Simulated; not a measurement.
In2SbAs:

```
Sb In As
1.0
     2.26983    1.31049    7.40137
    -2.26983    1.31049    7.40137
     0.00000   -2.62098    7.40137
Sb In As
1 2 1
Direct
  0.62469 0.62469 0.62469
  0.49513 0.49513 0.49513
  0.00491 0.00491 0.00491
  0.12526 0.12526 0.12526
```

The cell comes from a database or a generator and needn't be the stable form of this composition.

- Program: an electronic-structure code
- Task: single point
- Functional: PBEsol
- Potentials or basis: built-in PAW
- Cutoff: 420 eV (not typed: the program's choice for these potentials)
- k mesh: 7 × 7 × 7
- Occupations: fermi-dirac, width 0.05 eV
- Spin: no spin polarisation

On this cell: pressure -2.2 GPa; largest force 0.027 eV/Å; band gap on the k mesh none (metal or under the smearing width).

The same run follows on a disturbed copy (atoms moved at random, drawn with an rms of 0.05 Å):

```
CELL_PARAMETERS angstrom
2.26983 1.31049 7.40137
-2.26983 1.31049 7.40137
0.00000 -2.62098 7.40137
ATOMIC_POSITIONS crystal
Sb 0.63387 0.62413 0.61144
In 0.49710 0.49458 0.49111
In 0.00015 0.99441 0.01803
As 0.12238 0.12699 0.12438
```

**Question.** What changes?

**Answer.** The energy (extrapolated to zero smearing) moves by +8.5 meV/atom; pressure -2.1 GPa; largest force 0.670 eV/Å; band gap on the k mesh 0.07 eV, direct.

Forces in eV/Å, atoms in the order of the input:
```
Sb  -0.051 -0.665  0.059
In  -0.081 -0.042 -0.024
In   0.035  0.652 -0.005
As   0.097  0.055 -0.030
```

Stress tensor (GPa, compression positive):
```
-2.85  0.01  0.00
 0.01 -1.46  0.55
 0.00  0.55 -1.96
```

Caveats: the PAW data sets come from PBE, with cores solved anew for the run's functional, which leaves a small shift of forces and pressure; odd divisions of the mesh miss points on the zone boundary, where band edges often lie, so the gap on the mesh can be too wide (some runs); spin-orbit coupling is left out, which moves the levels of the heavy elements (some runs).

A k mesh can miss the band edges.

Run times: of two timed runs behind this (PBEsol single point; inputs of 4 atoms), the shorter took 17 s of wall time and the longer 65 s, on one thread of Intel Xeon at 2.3 GHz. Launch command: `dft run input.yaml --threads 1 --pin off --max-ram 3584MiB --backend cpu --events-out ev --progress --plain --runs-dir out`. The hosts were shared with other jobs. The program was a development build.
